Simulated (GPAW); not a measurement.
# ScF3 (Pm-3m) in GPAW: single point with PBE

Aim: the single point of ScF3 with PBE.

All numbers are computed with GPAW 26.7.0; they aren't measurements. Logs are shortened: lines on timing, memory, paths and dates and some standing lists are left out, and cuts for length are marked. The log counts tension as positive stress, the text compression.

**1. Starting point**

It takes space group Pm-3m (No. 221, cubic). Conventional cell: a = 4.012 Å, b = 4.012 Å, c = 4.012 Å, α = 90.00°, β = 90.00°, γ = 90.00°. Sc (site symmetry m-3m) has 6 F at 2.01 Å as nearest neighbours. F (site symmetry 4/mmm) is surrounded by 2 Sc at 2.01 Å.

**2. Single point, PBE**

Contents of run.py:

```python
from ase.io import read
from gpaw import PW
from gpaw.dft import DFT

atoms = read('POSCAR')

dft = DFT(atoms,
          mode=PW(800),
          xc='PBE',
          kpts={'size': (7, 7, 7), 'gamma': True},
          occupations={'name': 'fermi-dirac', 'width': 0.05},
          nbands=30,
          convergence={'density': 1e-05, 'energy': 1e-05},
          maxiter=150,
          txt='gpaw.txt')
print(f'Energy: {dft.calculate_energy():.6f} eV')
print('Forces (eV/A):')
print(dft.calculate_forces().round(4))
print('Stress (eV/A^3):', dft.calculate_stress().round(6))
dft.write_gpw_file('gs.gpw')
```

Contents of POSCAR:

```
ScF3
1.0
    4.0124500000      0.0000000000      0.0000000000
    0.0000000000      4.0124500000      0.0000000000
    0.0000000000      0.0000000000      4.0124500000
Sc F
1 3
Direct
    0.0000000000      0.0000000000      0.0000000000
    0.0000000000      0.0000000000      0.5000000000
    0.0000000000      0.5000000000      0.0000000000
    0.5000000000      0.0000000000      0.0000000000
```

Potentials or basis: GPAW PAW data sets (gpaw-data 1.2.1), pw.

Command:

```sh
OMP_NUM_THREADS=1 python run.py
```

gpaw.txt:

```text
Diagonalizing LCAO Hamiltonian
Converting LCAO to pw mode
   .---------.
  /|         |
 * |         |
 | |         |
 | |         |
 F .---------.
 |F         /
 Sc---F----*

Atoms  # Å, Bohr magnetons
|   | symbol |        x |        y |        z |    initial magnetic moments |
|---|--------|----------|----------|----------|-----------------------------|
| 0 |     Sc | 0.000000 | 0.000000 | 0.000000 | ( 0.0000,  0.0000,  0.0000) |
| 1 |      F | 0.000000 | 0.000000 | 2.006225 | ( 0.0000,  0.0000,  0.0000) |
| 2 |      F | 0.000000 | 2.006225 | 0.000000 | ( 0.0000,  0.0000,  0.0000) |
| 3 |      F | 2.006225 | 0.000000 | 0.000000 | ( 0.0000,  0.0000,  0.0000) |

Unit cell  # Å
| periodic |        x |        y |        z |  lengths |    angles |
|----------|----------|----------|----------|----------|-----------|
|      yes | 4.012450 | 0.000000 | 0.000000 | 4.012450 | 90.000000 |
|      yes | 0.000000 | 4.012450 | 0.000000 | 4.012450 | 90.000000 |
|      yes | 0.000000 | 0.000000 | 4.012450 | 4.012450 | 90.000000 |

Number of symmetries: 48
Symmetry operations  # r_c * U_cc + t_c -> r_c
|    | kind |            matrix            |
|----|------|------------------------------|
|  0 |  E   |  1, 0, 0,  0, 1, 0,  0, 0, 1 |
|  1 |  σ   |  1, 0, 0,  0, 1, 0,  0, 0,-1 |
|  2 |  σ   |  1, 0, 0,  0, 0, 1,  0, 1, 0 |
|  3 |  C4  |  1, 0, 0,  0, 0, 1,  0,-1, 0 |
|  4 |  C4  |  1, 0, 0,  0, 0,-1,  0, 1, 0 |
|  5 |  σ   |  1, 0, 0,  0, 0,-1,  0,-1, 0 |
|  6 |  σ   |  1, 0, 0,  0,-1, 0,  0, 0, 1 |
|  7 |  C2  |  1, 0, 0,  0,-1, 0,  0, 0,-1 |
|  8 |  σ   |  0, 1, 0,  1, 0, 0,  0, 0, 1 |
|  9 |  C2  |  0, 1, 0,  1, 0, 0,  0, 0,-1 |
| 10 |  C3  |  0, 1, 0,  0, 0, 1,  1, 0, 0 |
| 11 |  S6  |  0, 1, 0,  0, 0, 1, -1, 0, 0 |
| 12 |  S6  |  0, 1, 0,  0, 0,-1,  1, 0, 0 |
| 13 |  C3  |  0, 1, 0,  0, 0,-1, -1, 0, 0 |
| 14 |  C4  |  0, 1, 0, -1, 0, 0,  0, 0, 1 |
| 15 |  S4  |  0, 1, 0, -1, 0, 0,  0, 0,-1 |
| 16 |  C3  |  0, 0, 1,  1, 0, 0,  0, 1, 0 |
| 17 |  S6  |  0, 0, 1,  1, 0, 0,  0,-1, 0 |
| 18 |  σ   |  0, 0, 1,  0, 1, 0,  1, 0, 0 |
| 19 |  C4  |  0, 0, 1,  0, 1, 0, -1, 0, 0 |
| 20 |  C2  |  0, 0, 1,  0,-1, 0,  1, 0, 0 |
| 21 |  S4  |  0, 0, 1,  0,-1, 0, -1, 0, 0 |
| 22 |  S6  |  0, 0, 1, -1, 0, 0,  0, 1, 0 |
| 23 |  C3  |  0, 0, 1, -1, 0, 0,  0,-1, 0 |
| 24 |  S6  |  0, 0,-1,  1, 0, 0,  0, 1, 0 |
| 25 |  C3  |  0, 0,-1,  1, 0, 0,  0,-1, 0 |
| 26 |  C4  |  0, 0,-1,  0, 1, 0,  1, 0, 0 |
| 27 |  σ   |  0, 0,-1,  0, 1, 0, -1, 0, 0 |
| 28 |  S4  |  0, 0,-1,  0,-1, 0,  1, 0, 0 |
| 29 |  C2  |  0, 0,-1,  0,-1, 0, -1, 0, 0 |
| 30 |  C3  |  0, 0,-1, -1, 0, 0,  0, 1, 0 |
| 31 |  S6  |  0, 0,-1, -1, 0, 0,  0,-1, 0 |
| 32 |  C4  |  0,-1, 0,  1, 0, 0,  0, 0, 1 |
| 33 |  S4  |  0,-1, 0,  1, 0, 0,  0, 0,-1 |
| 34 |  S6  |  0,-1, 0,  0, 0, 1,  1, 0, 0 |
| 35 |  C3  |  0,-1, 0,  0, 0, 1, -1, 0, 0 |
| 36 |  C3  |  0,-1, 0,  0, 0,-1,  1, 0, 0 |
| 37 |  S6  |  0,-1, 0,  0, 0,-1, -1, 0, 0 |
| 38 |  σ   |  0,-1, 0, -1, 0, 0,  0, 0, 1 |
| 39 |  C2  |  0,-1, 0, -1, 0, 0,  0, 0,-1 |
| 40 |  σ   | -1, 0, 0,  0, 1, 0,  0, 0, 1 |
| 41 |  C2  | -1, 0, 0,  0, 1, 0,  0, 0,-1 |
| 42 |  C2  | -1, 0, 0,  0, 0, 1,  0, 1, 0 |
| 43 |  S4  | -1, 0, 0,  0, 0, 1,  0,-1, 0 |
| 44 |  S4  | -1, 0, 0,  0, 0,-1,  0, 1, 0 |
| 45 |  C2  | -1, 0, 0,  0, 0,-1,  0,-1, 0 |
| 46 |  C2  | -1, 0, 0,  0,-1, 0,  0, 0, 1 |
| 47 |  i   | -1, 0, 0,  0,-1, 0,  0, 0,-1 |

BZ-sampling:
  Number of BZ points: 343
  Number of IBZ points: 20

  Monkhorst-Pack size: [7, 7, 7]
  Monkhorst-Pack shift: [0, 0, 0]

K-points  # in reciprocal-cell coordinates
|     |                                coordinates |     weight |
|-----|--------------------------------------------|------------|
|   0 | (  0.00000000,   0.00000000,   0.00000000) | 0.00291545 |
|   1 | (  0.14285714,   0.00000000,   0.00000000) | 0.01749271 |
|   2 | (  0.14285714,   0.14285714,   0.00000000) | 0.03498542 |
|   3 | (  0.14285714,   0.14285714,   0.14285714) | 0.02332362 |
|   4 | (  0.28571429,   0.00000000,   0.00000000) | 0.01749271 |
|   5 | (  0.28571429,   0.14285714,   0.00000000) | 0.06997085 |
|   6 | (  0.28571429,   0.14285714,   0.14285714) | 0.06997085 |
|   7 | (  0.28571429,   0.28571429,   0.00000000) | 0.03498542 |
|   8 | (  0.28571429,   0.28571429,   0.14285714) | 0.06997085 |
|   9 | (  0.28571429,   0.28571429,   0.28571429) | 0.02332362 |
| ... |                                            |            |
|  19 | (  0.42857143,   0.42857143,   0.42857143) | 0.02332362 |

Plane wave coefficients: 3335
Cutoff: 800.0 eV

Spin-components: 1 (collinear spins)
Bands:           30
Projectors:      21
Spin-degeneracy: 2
Datatype:        complex128

Parallelization:
  kpt:    1
  domain: 1
  band:   1

Density:
  Valence electrons: 32.0
  Components: 1
  Grid points: [27 27 27]
  Charge: 0.0  # |e|

Potential:
  Grid points: [27 27 27]

species:
  Sc:
    name:    Scandium
    Z:       21.0
    valence: 11
    core:    10
    charge:  0.0  # [|e|]
    compensation charges:
      type: gauss
      rc: 0.39  # [Å]
      lmax: 2
    cutoffs:
      filter: 2.14  # [Å]
      core: 1.08  # [Å]
    projectors
    | kind |    occ | energy [eV] | rcut [Å] |
    |------|--------|-------------|----------|
    |   3s |  2.000 |     -55.031 |    1.228 |
    |   4s |  2.000 |      -4.183 |    1.228 |
    |   3p |  6.000 |     -33.625 |    1.281 |
    |   4p |  0.000 |      -1.467 |    1.281 |
    |   3d |  1.000 |      -3.233 |    1.196 |
    |    d |        |      23.979 |    1.196 |

    Using partial waves for Sc as LCAO basis

  F:
    name:    Fluorine
    Z:       9.0
    valence: 7
    core:    2
    charge:  0.0  # [|e|]
    compensation charges:
      type: gauss
      rc: 0.20  # [Å]
      lmax: 2
    cutoffs:
      filter: 1.14  # [Å]
      core: 0.74  # [Å]
    projectors
    | kind |    occ | energy [eV] | rcut [Å] |
    |------|--------|-------------|----------|
    |   2s |  2.000 |     -29.898 |    0.635 |
    |   2p |  5.000 |     -11.110 |    0.635 |
    |    s |        |      -2.687 |    0.635 |
    |    p |        |      16.102 |    0.635 |
    |    d |        |       0.000 |    0.635 |

    Using partial waves for F as LCAO basis

Reference energy: -28931.125476  # eV

eigensolver:
  PPCG
  Converge bands: occupied
  niter=2

density mixing:
  MSR1-Mixer
  Pratt-step length: 0.05
  Maximum mixing coefficient: 0.75
  Old densities: 10
  SVD Regularization: 0.005
  Good broyden scale: 1.0
  Trust region scale: 1.0
  Backstep threshold: 4.0
  History deletion threshold: 6.0
  Fourier metric: weight=20.0, sigma=0.015

occupation numbers:
  Fermi-Dirac:
    width: 0.0500  # eV

poisson solver:
  ecut: 6400.0  # eV

xc functional:
  name: PBE with 2 nearest neighbor stencil

convergence criteria:
- Maximum integral of absolute [dens]ity change: 1e-05 electrons / valence electron
- Maximum [total energy] change in last 3 cyles: 1e-05 eV / valence electron
- Maximum integral of absolute [eigenst]ate change: 4e-08 eV^2 / valence electron
maximum number of iterations: 150

SCF iterations
|iter     | |      energy | eigst |  dens |
|---------|-|-------------|-------|-------|
|iter:   1| |  -28.174715 | +0.06 |       |
|iter:   2| |  -27.565334 | -1.56 | -1.00 |
|iter:   3| |  -25.933114 | -0.50 | -1.05 |
|iter:   4| |  -25.940457 | -2.23 | -1.57 |
|iter:   5| |  -25.948976 | -2.60 | -1.83 |
|iter:   6| |  -25.948920 | -4.60 | -2.97 |
|iter:   7| |  -25.948954c| -5.44 | -3.35 |
|iter:   8| |  -25.948958c| -6.21 | -3.84 |
|iter:   9| |  -25.948958c| -7.98c| -4.99 |
|iter:  10| |  -25.948958c| -8.45c| -5.46c|
SCF steps: 10
Energy contributions relative to reference atoms: (reference = -28931.125476)

Energy contributions:
  Kinetic:          30.335411
  Coulomb:         -33.773567
  Zero:              0.329222
  External:          0.000000
  Xc:              -22.840024
  Entropy:           0.000000
  Spinorbit:         0.000000
  ----------------------------
  Free energy:     -25.948958
  Extrapolated:    -25.948958

Forces  # eV/Ang
|        x |        y |        z |
|----------|----------|----------|
| -0.00000 | -0.00000 | -0.00000 |  # Sc   0
|  0.00000 | -0.00000 |  0.00000 |  # F    1
| -0.00000 |  0.00000 |  0.00000 |  # F    2
|  0.00000 |  0.00000 | -0.00000 |  # F    3

Stress tensor  # eV/Ang^3
|         x |         y |         z |
|-----------|-----------|-----------|
| -0.013444 | -0.000000 |  0.000000 |
| -0.000000 | -0.013444 |  0.000000 |
|  0.000000 |  0.000000 | -0.013444 |

Writing to gs.gpw (mode='')

  __  _  _
 | _ |_)|_||  |
 |__||  | ||/\| - 26.7.0

Input parameters:
  mode=PW(ecut=800.0),
  convergence={'density': 1e-05, 'energy': 1e-05},
  kpts=MonkhorstPack(size=(7, 7, 7), gamma=True),
  maxiter=150,
  nbands=30,
  occupations=Occupations(name='fermi-dirac', width=0.05),
  xc=XC(name='PBE')
# Writing to gs.gpw (mode='')
```

Wall time 40 s (1 thread of Arm Neoverse V1, shared host); peak memory 0.2 GiB.

What came out:

* Free energy: -25.9490 eV
* Pressure: 2.2 GPa
* Band gap on the k mesh: 6.36 eV, indirect (least direct gap 6.86 eV)

Levels at points of the mesh, in eV from the valence-band top:
| k point | band 13 | band 14 | band 15 | band 16 | band 17 | band 18 | band 19 | band 20 |
| --- | --- | --- | --- | --- | --- | --- | --- | --- |
| (0.00, 0.00, 0.00) | -0.54 | -0.50 | -0.50 | -0.50 | 6.36 | 6.36 | 6.36 | 7.95 |

Caveat: an odd mesh through Γ misses points on the zone boundary, where band edges often lie. Expect the measured gap to be larger: semilocal functionals such as PBE lack the derivative discontinuity.
